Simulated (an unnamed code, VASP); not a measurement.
# TePt in two plane-wave programs, part 2 of 2

Aim: how closely do two programs agree when they are given the same cell, functional and k mesh? The structure shown comes from an earlier run, which isn't shown and may have moved the atoms alone.

VASP 6.6.1 and the unnamed code.

So far: The structure; the unnamed code: elastic constants, LDA.

## 3. VASP: elastic constants, LDA

Level of this step: LDA; plane waves and PAW (Te, Pt) (VASP).

The same cell, functional (in two slightly different forms), mesh and smearing now go to VASP, with its own data sets.

Lines of VASP's logs that name or quote its potential files are left out.

INCAR reads:

```
SYSTEM = TePt
PREC = Accurate
ENCUT = 500
EDIFF = 1E-08
NELM = 120
ISMEAR = 0
SIGMA = 0.05
LREAL = .FALSE.
ALGO = Normal
GGA = CA
NBANDS = 22
LASPH = .TRUE.
LORBIT = 11
LWAVE = .FALSE.
LCHARG = .FALSE.
ISIF = 3
IBRION = 6
NFREE = 2
POTIM = 0.015
NSW = 1
GGA_COMPAT = .FALSE.
KPAR = 2
```

POSCAR reads:

```
TePt
1.0
    1.9677605579      1.1360870878      6.5713897860
   -1.9677605579      1.1360870878      6.5713897860
    0.0000000000     -2.2721741756      6.5713897860
Te Pt
2 2
Direct
    0.5988063557      0.5988063557      0.5988063557
    0.4011936443      0.4011936443      0.4011936443
    0.8697174096      0.8697174096      0.8697174096
    0.1302825904      0.1302825904      0.1302825904
```

KPOINTS reads:

```
Automatic mesh
0
Gamma
6 6 6
0 0 0
```

Potentials, in the order of the species: Te and Pt (LDA family, release 64).

Command:

```sh
$ mpirun -np 2 vasp_std
```

Numbers of over 12 decimals in the logs are rounded to 6 here.

The log of the run:

```text
[banner, memory and clock lines left out]
running    2 mpi-ranks, on    1 nodes
 distrk:  each k-point on    1 cores,    2 groups
 distr:  one band on    1 cores,    1 groups

 POSCAR found type information on POSCAR TePt
 POSCAR found :  2 types and       4 ions
 LDA part: xc-table for (Slater(with rela. corr.)+CA(PZ))
 , standard interpolation
 POSCAR, INCAR and KPOINTS ok, starting setup
 FFT: planning ... GRIDC
 FFT: planning ... GRID_SOFT
 FFT: planning ... GRID
 WAVECAR not read
 entering main loop
       N       E                     dE             d eps       ncg     rms          rms(c)
DAV:   1     0.164840779055E+03    0.16484E+03   -0.13787E+04  1408   0.125E+03
DAV:   2    -0.169223346856E+02   -0.18176E+03   -0.16975E+03  1704   0.237E+02
DAV:   3    -0.246656558818E+02   -0.77433E+01   -0.75704E+01  1694   0.488E+01
DAV:   4    -0.247805549699E+02   -0.11490E+00   -0.11480E+00  1666   0.658E+00
DAV:   5    -0.247828044669E+02   -0.22495E-02   -0.22494E-02  1716   0.902E-01    0.171E+01
DAV:   6    -0.241872317785E+02    0.59557E+00   -0.17087E+00  1570   0.107E+01    0.957E+00
DAV:   7    -0.240691957941E+02    0.11804E+00   -0.40178E-01  1480   0.546E+00    0.301E+00
DAV:   8    -0.240210824177E+02    0.48113E-01   -0.13790E-01  1528   0.325E+00    0.116E+00
DAV:   9    -0.240206768623E+02    0.40556E-03   -0.14933E-02  1660   0.727E-01    0.421E-01
DAV:  10    -0.240199769297E+02    0.69993E-03   -0.34107E-03  1564   0.418E-01    0.105E-01
DAV:  11    -0.240199417196E+02    0.35210E-04   -0.15276E-04  1632   0.765E-02    0.434E-02
DAV:  12    -0.240199384726E+02    0.32470E-05   -0.17416E-05  1684   0.307E-02    0.332E-02
DAV:  13    -0.240199374691E+02    0.10035E-05   -0.19879E-06  1624   0.987E-03    0.119E-02
DAV:  14    -0.240199372573E+02    0.21188E-06   -0.62702E-07  1642   0.535E-03    0.137E-03
DAV:  15    -0.240199372347E+02    0.22574E-07   -0.97960E-08  1646   0.215E-03    0.936E-04
DAV:  16    -0.240199372366E+02   -0.19318E-08   -0.42181E-09   890   0.391E-04
   1 F= -.24019937E+02 E0= -.24017982E+02  d E =-.391053E-02
[... from here on, the cycles between the ionic steps are left out ...]
   2 F= -.24007062E+02 E0= -.24005081E+02  d E =-.396094E-02
   3 F= -.24001229E+02 E0= -.23999522E+02  d E =-.341441E-02
  14 F= -.24019138E+02 E0= -.24017199E+02  d E =-.387833E-02
  15 F= -.24019138E+02 E0= -.24017199E+02  d E =-.387835E-02
  16 F= -.24019464E+02 E0= -.24017643E+02  d E =-.364099E-02
  17 F= -.24018740E+02 E0= -.24016772E+02  d E =-.393673E-02
  18 F= -.24018552E+02 E0= -.24016616E+02  d E =-.387180E-02
  19 F= -.24018552E+02 E0= -.24016616E+02  d E =-.387183E-02
  20 F= -.24019035E+02 E0= -.24017115E+02  d E =-.383897E-02
 Finite differences progress:
  Degree of freedom:  10/ 10
  Displacement:        1/  2
  Total:              19/ 20
 bond charge predicted
       N       E                     dE             d eps       ncg     rms          rms(c)
DAV:   1    -0.240138442526E+02    0.51905E-02   -0.50149E+00  1408   0.110E+01    0.376E-01
DAV:   2    -0.240191344291E+02   -0.52902E-02   -0.55093E-02  1564   0.160E+00    0.208E-01
DAV:   3    -0.240186322167E+02    0.50221E-03   -0.15665E-03  1654   0.247E-01    0.161E-01
DAV:   4    -0.240183567478E+02    0.27547E-03   -0.91177E-04  1576   0.156E-01    0.411E-02
DAV:   5    -0.240183529071E+02    0.38407E-05   -0.43629E-05  1654   0.423E-02    0.180E-02
DAV:   6    -0.240183491449E+02    0.37622E-05   -0.13880E-05  1558   0.208E-02    0.762E-03
DAV:   7    -0.240183491497E+02   -0.47648E-08   -0.12432E-06  1672   0.749E-03    0.258E-03
DAV:   8    -0.240183491310E+02    0.18640E-07   -0.12816E-07  1606   0.398E-03    0.101E-03
DAV:   9    -0.240183491229E+02    0.80795E-08   -0.46099E-08  1468   0.149E-03
  21 F= -.24018349E+02 E0= -.24016353E+02  d E =-.399279E-02
 Finite differences progress:
  Degree of freedom:  10/ 10
  Displacement:        2/  2
  Total:              20/ 20
```

From OUTCAR (step 3):

```text
ion  position               nearest neighbor table
   1  0.599  0.599  0.599-   3 2.58   3 2.58   3 2.58   4 3.50   4 3.50   4 3.50   2 3.51   2 3.51
                             2 3.51
   2  0.401  0.401  0.401-   4 2.58   4 2.58   4 2.58   3 3.50   3 3.50   3 3.50   1 3.51   1 3.51
                             1 3.51
   3  0.870  0.870  0.870-   1 2.58   1 2.58   1 2.58   4 2.69   4 2.69   4 2.69   2 3.50   2 3.50
                             2 3.50
   4  0.130  0.130  0.130-   2 2.58   2 2.58   2 2.58   3 2.69   3 2.69   3 2.69   1 3.50   1 3.50
                             1 3.50

  LATTYP: Found a trigonal (rhomboedric) cell.
 ALAT       =     6.9531244203
 COS(alpha) =     0.8398177106

 Subroutine GETGRP returns: Found 12 space group operations
 (whereof 12 operations were pure point group operations)

The static configuration has the point symmetry D_3d.

 Found     32 irreducible k-points:

   k-points           NKPTS =     32   k-points in BZ     NKDIM =     32   number of bands    NBANDS=     22

   dimension x,y,z NGX =    54 NGY =   54 NGZ =   54
   dimension x,y,z NGXF=   108 NGYF=  108 NGZF=  108

   ENCUT  =  500.0 eV  36.75 Ry    6.06 a.u.  12.68 12.68 12.68*2*pi/ulx,y,z

   NELECT =      32.0000    total number of electrons

 k-points in reciprocal lattice and weights: Automatic mesh
   0.00000000  0.00000000  0.00000000       0.005
   0.16666667  0.00000000  0.00000000       0.028
   0.33333333  0.00000000  0.00000000       0.028
   0.50000000  0.00000000  0.00000000       0.014
   0.16666667  0.16666667  0.00000000       0.028
   0.33333333  0.16666667  0.00000000       0.056
   0.50000000  0.16666667  0.00000000       0.056
  -0.33333333  0.16666667 -0.00000000       0.056
  -0.16666667  0.16666667  0.00000000       0.028
[...]
-0.33333333  0.50000000  0.33333333       0.028
   0.50000000  0.50000000  0.50000000       0.005

 average (electrostatic) potential at core
       1 -87.0218       2 -87.0299       3 -65.4242       4 -65.4371

 E-fermi :   8.7408

 k-point     1 :       0.0000    0.0000    0.0000
  band No.  band energies     occupation
    ...
      9       5.6008      2.00000
     10       5.6008      2.00000
     11       6.7865      2.00000
     12       6.7865      2.00000
     13       6.9763      2.00000
     14       9.3061      0.00000
     15       9.3061      0.00000
     16       9.6401      0.00000
     17       9.9351      0.00000
     18      11.6171      0.00000
    ...

 k-point     2 :       0.1667    0.0000    0.0000
  band No.  band energies     occupation
    ...
     10       5.2182      2.00000
     11       6.6886      2.00000
     12       6.7488      2.00000
     13       7.0049      2.00000
     14       7.6528      2.00000
     15       9.1879      0.00000
     16       9.4187      0.00000
     17      10.2203      0.00000
     18      10.9253      0.00000
     19      11.4395      0.00000
    ...

 k-point     3 :       0.3333    0.0000    0.0000
  band No.  band energies     occupation
    ...
     12       6.3650      2.00000
     13       6.5062      2.00000
     14       6.8651      2.00000
     15       7.2562      2.00000
     16       8.5666      2.00000
     17       9.6129      0.00000
     18      10.1102      0.00000
     19      11.8384      0.00000
     20      12.6616      0.00000
     21      13.7056      0.00000
    ...

  Total        0.1588003      0.1588003      0.1024827      0.0000000     -0.0000000      0.0000000
  in kB        2.8864868      2.8864868      1.8628105      0.0000000     -0.0000000      0.0000000
  external PRESSURE =       2.5452614 kB  Pullay stress =       0.0000000 kB

  energy-cutoff  :      500.00
  volume of cell :       88.14
      direct lattice vectors                 reciprocal lattice vectors
     1.967760558  1.136087088  6.571389786     0.254095956  0.146702369  0.050724937
    -1.967760558  1.136087088  6.571389786    -0.254095956  0.146702369  0.050724937
     0.000000000 -2.272174176  6.571389786     0.000000000 -0.293404737  0.050724937

 POSITION                                       TOTAL-FORCE (eV/Angst)
 -----------------------------------------------------------------------------------
      0.00000      0.00000     11.80497         0.000000     -0.000000     -0.056034
      0.00000      0.00000      7.90920         0.000000     -0.000000     -0.040529
      0.00000      0.00000     17.13076         0.000000     -0.000000      0.188916
      0.00000      0.00000      2.56841         0.000000      0.000000     -0.092354
 -----------------------------------------------------------------------------------
    total drift:                               -0.000000     -0.000000     -0.000001

  FREE ENERGIE OF THE ION-ELECTRON SYSTEM (eV)
  ---------------------------------------------------
  free  energy   TOTEN  =       -24.0183491229 eV

  energy  without entropy=      -24.0143563320  energy(sigma->0) =      -24.01635273

  SYMMETRIZED ELASTIC MODULI (kBar)
 Direction    XX          YY          ZZ          XY          YZ          ZX
 --------------------------------------------------------------------------------
 XX        2552.2834   1040.1110   1065.6132     -0.0000    564.5131      0.0000
 YY        1040.1110   2552.2834   1065.6132      0.0000   -564.5131     -0.0000
 ZZ        1065.6132   1065.6132   1349.0516      0.0000      0.0000     -0.0000
 XY          -0.0000      0.0000      0.0000    756.0862      0.0000    564.5132
 YZ         564.5131   -564.5131      0.0000      0.0000    810.4313      0.0000
 ZX           0.0000      0.0000     -0.0000    564.5132      0.0000    810.4311
 --------------------------------------------------------------------------------

 Eigenvectors and eigenvalues of the dynamical matrix
 ----------------------------------------------------

   1 f  =    5.302320 THz    33.315459 2PiTHz  176.866357 cm-1    21.928624 meV
             X         Y         Z           dx          dy          dz
      0.000000  0.000000 11.804970    -0.388390   -0.000001   -0.000000
      0.000000  0.000000  7.909199     0.388390    0.000001    0.000000
      0.000000  0.000000 17.145756     0.590892    0.000001    0.000000
      0.000000  0.000000  2.568413    -0.590892   -0.000001   -0.000000

   2 f  =    5.302320 THz    33.315459 2PiTHz  176.866357 cm-1    21.928624 meV
             X         Y         Z           dx          dy          dz
      0.000000  0.000000 11.804970     0.000001   -0.388390    0.000000
      0.000000  0.000000  7.909199    -0.000001    0.388390   -0.000000
      0.000000  0.000000 17.145756    -0.000001    0.590892   -0.000000
      0.000000  0.000000  2.568413     0.000001   -0.590892    0.000000

   3 f  =    4.979328 THz    31.286043 2PiTHz  166.092518 cm-1    20.592838 meV
             X         Y         Z           dx          dy          dz
      0.000000  0.000000 11.804970    -0.000000    0.000000    0.432076
      0.000000  0.000000  7.909199    -0.000000    0.000000   -0.432076
      0.000000  0.000000 17.145756     0.000000   -0.000000   -0.559741
      0.000000  0.000000  2.568413     0.000000   -0.000000    0.559741

   4 f  =    4.837343 THz    30.393919 2PiTHz  161.356378 cm-1    20.005632 meV
             X         Y         Z           dx          dy          dz
      0.000000  0.000000 11.804970     0.549765    0.000006    0.000000
      0.000000  0.000000  7.909199     0.549765    0.000006   -0.000000
      0.000000  0.000000 17.145756    -0.444700   -0.000004   -0.000000
      0.000000  0.000000  2.568413    -0.444700   -0.000004    0.000000

   5 f  =    4.837343 THz    30.393919 2PiTHz  161.356378 cm-1    20.005632 meV
             X         Y         Z           dx          dy          dz
      0.000000  0.000000 11.804970     0.000006   -0.549765    0.000000
      0.000000  0.000000  7.909199     0.000006   -0.549765   -0.000000
      0.000000  0.000000 17.145756    -0.000004    0.444700   -0.000000
      0.000000  0.000000  2.568413    -0.000004    0.444700    0.000000

   6 f  =    4.522585 THz    28.416237 2PiTHz  150.857182 cm-1    18.703898 meV
             X         Y         Z           dx          dy          dz
      0.000000  0.000000 11.804970     0.000000   -0.000000    0.549808
      0.000000  0.000000  7.909199     0.000000   -0.000000    0.549808
      0.000000  0.000000 17.145756    -0.000000    0.000000   -0.444647
      0.000000  0.000000  2.568413    -0.000000    0.000000   -0.444647

   7 f  =    3.351680 THz    21.059226 2PiTHz  111.800005 cm-1    13.861428 meV
             X         Y         Z           dx          dy          dz
      0.000000  0.000000 11.804970    -0.000000    0.000000   -0.559741
      0.000000  0.000000  7.909199    -0.000000   -0.000000    0.559741
      0.000000  0.000000 17.145756    -0.000000    0.000000   -0.432076
      0.000000  0.000000  2.568413     0.000000   -0.000000    0.432076

   8 f  =    2.582132 THz    16.224015 2PiTHz   86.130660 cm-1    10.678836 meV
             X         Y         Z           dx          dy          dz
      0.000000  0.000000 11.804970     0.590892    0.000028    0.000000
      0.000000  0.000000  7.909199    -0.590892   -0.000028   -0.000000
      0.000000  0.000000 17.145756     0.388390    0.000019   -0.000000
      0.000000  0.000000  2.568413    -0.388390   -0.000019   -0.000000

   9 f  =    2.582132 THz    16.224015 2PiTHz   86.130660 cm-1    10.678836 meV
             X         Y         Z           dx          dy          dz
      0.000000  0.000000 11.804970    -0.000028    0.590892   -0.000000
      0.000000  0.000000  7.909199     0.000028   -0.590892   -0.000000
      0.000000  0.000000 17.145756    -0.000019    0.388390    0.000000
      0.000000  0.000000  2.568413     0.000019   -0.388390   -0.000000

  10 f/i=    0.000076 THz     0.000481 2PiTHz    0.002551 cm-1     0.000316 meV
             X         Y         Z           dx          dy          dz
      0.000000  0.000000 11.804970    -0.000000   -0.000000   -0.444647
      0.000000  0.000000  7.909199    -0.000000   -0.000000   -0.444647
      0.000000  0.000000 17.145756    -0.000000   -0.000000   -0.549808
      0.000000  0.000000  2.568413    -0.000000   -0.000000   -0.549808

  11 f/i=    0.000384 THz     0.002414 2PiTHz    0.012817 cm-1     0.001589 meV
             X         Y         Z           dx          dy          dz
      0.000000  0.000000 11.804970    -0.047429   -0.442163    0.000000
      0.000000  0.000000  7.909199    -0.047429   -0.442163    0.000000
      0.000000  0.000000 17.145756    -0.058635   -0.546630    0.000000
      0.000000  0.000000  2.568413    -0.058635   -0.546630    0.000000

  12 f/i=    0.000384 THz     0.002414 2PiTHz    0.012817 cm-1     0.001589 meV
             X         Y         Z           dx          dy          dz
      0.000000  0.000000 11.804970    -0.442163    0.047429   -0.000000
      0.000000  0.000000  7.909199    -0.442163    0.047429   -0.000000
      0.000000  0.000000 17.145756    -0.546630    0.058635   -0.000000
      0.000000  0.000000  2.568413    -0.546630    0.058635   -0.000000

 ELASTIC MODULI CONTR FROM IONIC RELAXATION (kBar)
 Direction    XX          YY          ZZ          XY          YZ          ZX
 --------------------------------------------------------------------------------
 XX       -1505.0895   -285.1196   -738.5572     -0.0000   -629.9714     -0.0000
 YY        -285.1196  -1505.0895   -738.5572      0.0000    629.9714      0.0000
 ZZ        -738.5572   -738.5572   -618.4136     -0.0000      0.0000     -0.0000
 XY          -0.0000      0.0000     -0.0000   -609.9850     -0.0000   -629.9717
 YZ        -629.9714    629.9714      0.0000     -0.0000   -676.0761     -0.0000
 ZX          -0.0000      0.0000     -0.0000   -629.9717     -0.0000   -676.0768
 --------------------------------------------------------------------------------

 TOTAL ELASTIC MODULI (kBar)
 Direction    XX          YY          ZZ          XY          YZ          ZX
 --------------------------------------------------------------------------------
 XX        1047.1939    754.9914    327.0559     -0.0000    -65.4583     -0.0000
 YY         754.9914   1047.1939    327.0559      0.0000     65.4583      0.0000
 ZZ         327.0559    327.0559    730.6381     -0.0000      0.0000     -0.0000
 XY          -0.0000      0.0000     -0.0000    146.1012     -0.0000    -65.4585
 YZ         -65.4583     65.4583      0.0000     -0.0000    134.3552     -0.0000
 ZX          -0.0000      0.0000     -0.0000    -65.4585     -0.0000    134.3544
 --------------------------------------------------------------------------------

 total charge
# of ion       s       p       d       tot
------------------------------------------
    1        1.400   1.863   0.097   3.360
    2        1.400   1.863   0.097   3.360
    3        0.700   0.614   8.166   9.480
    4        0.700   0.614   8.166   9.480
--------------------------------------------------
tot          4.200   4.954  16.526  25.680

[... 2 further parts left out ...]
```

CONTCAR:

```
TePt
   1.00000000000000
     1.9677605578999999    1.1360870878000000    6.5713897860000001
    -1.9677605578999999    1.1360870878000000    6.5713897860000001
     0.0000000000000000   -2.2721741756000000    6.5713897860000001
  Te              Pt
     2     2
Direct
     0.5988063556999990    0.5988063556999990    0.5988063556999990
     0.4011936443000010    0.4011936443000010    0.4011936443000010
     0.8689565355440045    0.8689565355440045    0.8689565355440045
     0.1302825904000002    0.1302825904000002    0.1302825904000002
```

Levels, forces or a CONTCAR printed for this step are those of its last displaced cell, not of the structure at rest.

## 4. Comparison

Known differences besides the potentials themselves: the two LDA forms differ slightly; the data sets hold 68 valence electrons in the unnamed code (on its default PAW (the set named soft_2) files) and 32 in VASP; the cutoff is 420 eV in the unnamed code and 500 eV in VASP; VASP's log shows a relativistic correction to its local exchange, the unnamed code's none; VASP takes each elastic constant from one size of strain, the unnamed code from those that its log lists. Total energies have different zeros and are not compared.

Both answers:

| quantity | unnamed code | VASP | difference |
| --- | --- | --- | --- |
| C11 (GPa) | 105.0 | 104.7 | +0.23 % |
| C22 (GPa) | 105.0 | 104.7 | +0.23 % |
| C33 (GPa) | 73.4 | 73.1 | +0.44 % |
| C12 (GPa) | 74.3 | 75.5 | -1.62 % |
| C13 (GPa) | 31.2 | 32.7 | -4.55 % |
| C23 (GPa) | 31.2 | 32.7 | -4.55 % |
| C44 (GPa) | 13.2 | 13.4 | -1.77 % |
| C55 (GPa) | 13.2 | 13.4 | -1.77 % |
| C66 (GPa) | 15.3 | 14.6 | +5.00 % |

## 5. Outcome

* difference in C66 (elastic constants, LDA): 5.0 %

In words: The difference in C66 is 5.0 % (elastic constants, LDA), at about the 5 % picked in this series as the mark of a large difference. The data sets hold unlike numbers of valence electrons (68 in the unnamed code and 32 in VASP), so part of the differences may come from the potentials. How closely two codes agree says nothing of how well the functional describes the real material.

[Lines on the potential files, build, host, timing and source positions are cut from VASP's logs without a mark.]

[Logs are printed without paths, hosts, clocks, repeated set-up lines and the standing remarks that a program may print on its own settings, such as how far it seeks lower states.]

[Hosts, paths, dates, database ids (printed as entryN), source tags and the programs' standing remarks are cut or masked in the printed files.]

[VASP runs that did not converge can be left out without a line of their own.]
